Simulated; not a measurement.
## Comparing deformations in AlGaN₂

Computed with DFT PBEsol, scalar-relativistic, plane waves, PAW. Settings: plane waves to 420 eV, k-mesh 8×8×6 (Γ-centred), Gaussian smearing 0.05 eV. No spin polarisation. Energies are free energies at this smearing, counted from the undisturbed cell; pressure is positive in compression.

The starting cell (as given, not relaxed at this level; it stands at 0.2 GPa, and it needn't be the usual structure):

```
CELL_PARAMETERS angstrom
3.14088 0.00000 0.00000
0.00000 3.14088 0.00000
0.00000 0.00000 4.42384
ATOMIC_POSITIONS crystal
Al 0.50000 0.50000 0.50000
Ga 0.00000 0.00000 0.00000
N 0.50000 0.00000 0.73826
N 0.00000 0.50000 0.26174
```

The cell is strained by ε times a Voigt pattern (xx, yy, zz, yz, xz, xy; engineering shear) with fractional coordinates fixed. τ = (1/V0) dE/dε comes from the stress tensor. Of each scan, only the three points used here are listed.

| pattern | ε | τ (GPa) |
| --- | --- | --- |
| (1, 1, 0, 0, 0, 0) | -0.0050 | -4.92 |
| (1, 1, 0, 0, 0, 0) | 0.0000 | -0.49 |
| (1, 1, 0, 0, 0, 0) | 0.0050 | 3.80 |
| (0, 0, 1, 0, 0, 0) | -0.0150 | -4.22 |
| (0, 0, 1, 0, 0, 0) | 0.0000 | -0.05 |
| (0, 0, 1, 0, 0, 0) | 0.0150 | 4.05 |

Problem. Which constants do the scans give, and which deformation costs least for the same size of strain tensor?

Solution. The slope dτ/dε at zero (parabola through three points) is pᵀCp: (1, 1, 0, 0, 0, 0) gives C11 + C22 + 2 C12 = 872 GPa; (0, 0, 1, 0, 0, 0) gives C33 = 276 GPa. The size of the strain tensor, ε:ε, is ε² times 2.0, 1.0. Per unit of it the stiffnesses are 436, 276 GPa, so (0, 0, 1, 0, 0, 0) is the softest of these: at ε:ε = (1 %)² the quadratic term costs 0.94 meV/atom against 1.48 for the stiffest. These are clamped-ion values.

Forces appear on the atoms along this scan, and letting them relax would lower the energy and soften the response.

Cost: 34 runs of about 2.6 core-minutes in all, on Arm Neoverse V2 (shared hosts).